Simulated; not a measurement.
# Sn (diamond): the band gap by level of theory

What experiment reports for this phase, and the runs try to reproduce:
- lattice constant a: 6.489 Å (cubic lattice constant; Cited experimental value used as DFT input; measurement temperature not given; quoted in “Unusual Valence State in the Antiperovskites Sr3SnO and Sr3PbO Revealed by X-ray Photoelectron Spectroscopy”, 2019, arxiv:1909.12270)

The calculated numbers come from an electronic-structure code. Non-magnetic throughout.

Structure: Sn built on the diamond prototype, at its r2SCAN minimum. The symmetry is Fd-3m (No. 227, cubic); conventional cell a = 6.569 Å, 35.43 Å³ an atom. Sn has 4 Sn at 2.84 Å.

Relaxed lattice by functional, symmetry kept:

| functional | k mesh | a (Å) | volume (Å³/atom) |
| --- | --- | --- | --- |
| PBE | 6×6×6 | 6.658 | 36.90 |
| r2SCAN | 6×6×6 | 6.569 | 35.43 |
| PBEsol | 6×6×6 | 6.543 | 35.01 |
| LDA | 6×6×6 | 6.476 | 33.96 |
| HSE06 | 4×4×4 | 6.581 | 35.62 |

Band edges at fixed r2SCAN geometry:
```json
{"level": "LDA", "k mesh": "6×6×6", "gap (eV)": "none (overlap 0.28)", "kind": "–", "edges": "–", "least direct gap (eV)": "–", "rough cost": "1.6 core-seconds"}
{"level": "PBE", "k mesh": "6×6×6", "gap (eV)": "none (overlap 0.16)", "kind": "–", "edges": "–", "least direct gap (eV)": "–", "rough cost": "2.6 core-seconds"}
{"level": "PBE+SOC", "k mesh": "6×6×6", "gap (eV)": "none (overlap 0.38)", "kind": "–", "edges": "–", "least direct gap (eV)": "–", "rough cost": "10 core-seconds"}
{"level": "r2SCAN", "k mesh": "6×6×6", "gap (eV)": "0", "kind": "–", "edges": "–", "least direct gap (eV)": "–", "rough cost": "5 core-seconds"}
```
All runs use a smearing of 0.02 eV.
Wave cutoffs: 420 eV, 500 eV (r2SCAN).
Costs come from shared machines and give only the order; PBE's includes the band path. The runs had 4 threads of Intel(R) Xeon(R) Platinum 8375C CPU @ 2.90GHz (Ice Lake), on a shared host.

With r2SCAN the gap closes, the bands meeting at Γ. With PBE+SOC the bands overlap by 0.38 eV (counted from 1, band 28 peaks at Γ and band 29 bottoms out at L): no gap.

No level opens a gap, but no hybrid is among them, and semilocal functionals can close a real gap.

Comparison with experiment:
- Lattice constant a, measured 6.489 Å: PBE 6.658 (+2.6 %), r2SCAN 6.569 (+1.2 %), PBEsol 6.543 (+0.8 %), LDA 6.476 (-0.2 %), HSE06 6.581 (+1.4 %).
The calculated lattice is static; the measured one holds thermal expansion and zero-point motion. Reports marked as nanostructured, strained, doped, implanted or mixed samples, and transport gaps, were set aside.

Only the levels marked +SOC include spin-orbit coupling.

Overlapping bands make a metal at that level, for which these meshes are coarse; small forces, stresses and energy differences are uncertain. A small overlap in a semilocal functional can be an artefact that a hybrid or GW lifts.

The meshes of the hybrids are coarse, so their gaps aren't converged to the digits shown.
